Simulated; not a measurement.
**MgSiP2, a database entry at a rescaled volume**

```
P Mg Si
1.0
     0.00000    5.73051    0.00000
     5.73051    0.00000    0.00000
     2.86525    2.86525   -5.05589
P Mg Si
4 2 2
Direct
  0.37500 0.39500 0.75000
  0.60500 0.12500 0.25000
  0.87500 0.85500 0.75000
  0.14500 0.62500 0.25000
  0.50000 0.50000 0.00000
  0.25000 0.75000 0.50000
  0.00000 0.00000 0.00000
  0.75000 0.25000 0.50000
```

The numbers come from plane-wave PAW DFT: r2SCAN, no spin polarisation, 500 eV, 5×5×5 Γ-centred k points, cold occupations (width 0.0796 eV). Nothing was relaxed.

**Question.** What does the stress say?

**Answer.** The pressure is 1.5 GPa (compression positive), so with the atoms held at these fractions the cell would first expand; the forces are large, so a full relaxation may end otherwise. The principal stresses -0.6, -0.6, 5.7 GPa differ, so its shape would change too.

**Question.** Metal or insulator? Give the gap.

**Answer.** The gap is 0.93 eV, indirect (the least direct gap found is 1.00 eV). A semilocal functional usually gives too small a gap.

**Question.** Which orbitals make up the band edges?

**Answer.** Within 0.7 eV of the edges, the states project mainly on P p (91 %) below the gap and on P p (44 %), Si s (20 %) and Si p (16 %) above it.

**Question.** What do density and ELF say about some of the short contacts?

**Answer.** P–Mg at 2.32 Å: least valence density 0.32 e/Å³ and ELF 0.12 there, a closed-shell (ionic or weak) contact. Both are smooth PAW fields, read partly inside the augmentation spheres.

Origin: a database entry at a rescaled volume. Caveats: forces this large suggest misplaced atoms in the database entry; atoms or cell far from equilibrium.

Timing: the run behind this (8 atoms in its input) took 2.3 min on one thread (processor not recorded). The program was a development build.
